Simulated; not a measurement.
**SnS under changes of volume**

One of the cells (34.810 Å³/atom); the others are scaled copies at fixed shape and fractional positions:

```
Sn S
1.0
     0.00000    3.26514    3.26514
     3.26514    0.00000    3.26514
     3.26514    3.26514    0.00000
Sn S
1 1
Direct
  0.00000 0.00000 0.00000
  0.25000 0.25000 0.25000
```

Measurements of this composition are mostly on another form, of space group No. 62.

| Quantity | Value |
| --- | --- |
| Program | unnamed code |
| Functional | PBE |
| Potentials or basis | built-in PAW |
| Cutoff | 420 eV (not typed: the program's choice for these potentials) |
| k mesh | 7 × 7 × 7 |
| Occupations | fermi-dirac, width 0.05 eV |
| Spin | no spin polarisation |

```tsv
volume (Å³/atom)	energy over the lowest point (meV/atom)	pressure (GPa)	gap on the mesh (eV)
32.722	14.60	2.3	0.21
33.418	6.14	1.5	0.27
34.114	1.38	0.7	0.34
34.810	0.00	-0.1	0.40
35.506	1.69	-0.7	0.46
36.203	?	?	?
36.899	13.16	-1.9	0.56
```

**Question.** What does the run at 36.203 Å³/atom give?

**Answer.** Energy over the lowest point 6.16 meV/atom; pressure -1.3 GPa; gap on the mesh 0.51 eV.

Worked out: A Birch-Murnaghan fit of order 3 (a polynomial in V^(-2/3)) to the other rows has its minimum at 34.77 Å³/atom with B0 = V·E''(V) = 35 GPa and B' = 3.8. It gives 6.16 meV/atom at 36.203 Å³/atom, against the run's 6.16, and -dE/dV = -1.3 GPa, against -1.3. A straight line through the other rows of the gap, of slope 2.95 eV per unit of ln V, gives 0.51 eV, against the run's 0.51.

Energies are extrapolated to zero smearing.

Caveats: odd divisions of the mesh miss points on the zone boundary, where band edges often lie, so the gap on the mesh can be too wide; spin-orbit coupling is left out, which moves the levels of the heavy elements.

A mesh can miss the band edges.

Run times: 7 timed runs behind this (PBE single point; inputs of 2 atoms) took 1.3 to 2.2 s of wall time each (median 1.4 s), on 2 threads of Arm Neoverse V1. Launch command: `dft run input.yaml --threads 2 --pin off --max-ram 5120MiB --backend cpu --events-out ev --progress --plain --runs-dir out`. The hosts were shared, and the program was a development build.
